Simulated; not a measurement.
NbIr, DFT, LDA, all-electron LAPW, scalar-relativistic, run on 1 thread of Intel(R) Xeon(R) 6975P-C (Granite Rapids) on a shared host.

The cell comes from COD entry 2310164, which wasn't checked; take it as a given geometry. The listed cell was then made from it by scaling, straining or moving an atom.

Command: `dft run input.yaml --threads 1 --pin off --max-ram 3072MiB --backend cpu --events-out ev --progress --plain --runs-dir out`

```yaml
crystal:
  lattice:
    - [2.848, 0.01424, 0.01424]
    - [0.01424, 2.848, 0.01424]
    - [0.019315, 0.019315, 3.863]
  atoms:
    - { symbol: Nb, position: [0.5, 0.5, 0.5] }
    - { symbol: Ir, position: [0.0, 0.0, 0.0] }
kpoints:
  mp_grid: { grid: [14, 14, 11] }
  band_path:
    path:
      - [0.0, 0.0, 0.0]
      - [0.4950862661, -0.4950862661, 0.0]
      - [-0.4950862661, -0.5049137339, 0.0]
      - [-0.5, -0.5, 0.0]
      - [0.0, 0.0, 0.0]
      - [-0.5, -0.5, -0.5]
      - [-0.4914636116, -0.5085363884, -0.5]
      - [0.4914636116, -0.4914636116, -0.5]
      - [0.0, 0.0, -0.5]
    npoints: 5
scf:
  occupations: { method: fermi_dirac, width: 0.08 }
hamiltonian:
  xc: lda
  pseudopotentials: { kind: all_electron, lapw: { basis_error: 0.00025 } }
output:
  forces: true
  stress: true
  eigenvalues: true
```

How large is the problem that the program sets up?

582 irreducible k-points, 357 plane waves at Γ, 44 bands.

About how long does it take, and how much memory does it use?

4.1 min of wall time for 11 SCF iterations, with a peak of 2.4 GiB. Times on shared machines scatter by tens of per cent.
